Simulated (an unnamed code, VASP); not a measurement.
InAs: VASP beside the unnamed code

The input INCAR:

```
SYSTEM = InAs
  ALGO = Normal
  EDIFF = 1E-6
  ENCUT = 520
  GGA = PE
  ISIF = 2
  ISMEAR = 0
  LASPH = .True.
  LCHARG = .True.
  LELF = .True.
  LREAL = .False.
  LVHAR = .True.
  LWAVE = .False.
  NELM = 80
  PREC = Accurate
  SIGMA = 0.026000000000000002
```

File KPOINTS:

```
k-points
0
Gamma
  7 7 4
  0 0 0
```

Contents of POSCAR:

```
InAs
1.0
    4.3113997005      0.0000000000      0.0000000000
   -2.1556998503      3.7337816665      0.0000000000
    0.0000000000      0.0000000000      7.0887855800
In As
2 2
Direct
    0.3333333333      0.6666666667      0.0005881400
    0.6666666667      0.3333333333      0.5005881400
    0.3333333333      0.6666666667      0.3749118600
    0.6666666667      0.3333333333      0.8749118600
```

The input input.yaml:

```yaml
crystal:
  lattice:
    - [4.3113997005, 0.0, 0.0]
    - [-2.1556998503, 3.7337816665, 0.0]
    - [0.0, 0.0, 7.08878558]
  atoms:
    - { symbol: In, position: [0.3333333333, 0.6666666667, 0.00058814] }
    - { symbol: In, position: [0.6666666667, 0.3333333333, 0.50058814] }
    - { symbol: As, position: [0.3333333333, 0.6666666667, 0.37491186] }
    - { symbol: As, position: [0.6666666667, 0.3333333333, 0.87491186] }
hamiltonian:
  xc: pbe
  pseudopotentials: { kind: paw }
kpoints:
  mp_grid: { grid: [7, 7, 4] }
scf:
  occupations: { method: gaussian, width: 0.026 }
output:
  forces: true
  stress: true
  eigenvalues: true
```

Measurements of this composition are mostly on another form, of space group No. 216.

Alike in both runs: task single point; functional PBE; k mesh 7 × 7 × 4; occupations gaussian, width 0.026 eV; no spin polarisation.

```csv
,VASP,unnamed code
version,VASP 6.6.1,unnamed code
potentials or method,"VASP PAW PBE potentials, release 64 (In_d, As)",unnamed-code PAW
plane-wave cutoff (eV),520,420
valence electrons in the cell,36,56
```

```tsv
	VASP	unnamed code	unnamed code less VASP
gap on the k mesh at the Fermi level (eV)	none	none	-
pressure (GPa)	2.0	2.0	-0.06
rms of the force components (eV/Å)	0.006	0.006	0.0000
```

Atom by atom the forces differ by 0.000 eV/Å (rms over components). A gap of «none» marks a metal or a gap that the smearing closes. The two sets of potentials don't hold the same shells in valence.

Caveats: this crystal is a semiconductor, whose small gap the functional closes, so the metal is an error of the method.

Cost of the runs:

|  | VASP | unnamed code |
| --- | --- | --- |
| wall time | not given | 5.3 s |
| run on | 1 core | 2 threads |
| processor | AMD EPYC 7R43 (Zen 3) | Arm Neoverse V1 |
| launch command | `mpirun -np 1 vasp_std > vasp.out` | `dft run input.yaml --threads 2 --pin off --max-ram 5632MiB --backend cpu --events-out ev --progress --plain --runs-dir out` |

Each time is that of a single run on a shared host, so it is rough. A time includes anything else that the run computed. The unnamed code was a development build. These times show the scale of the cost.
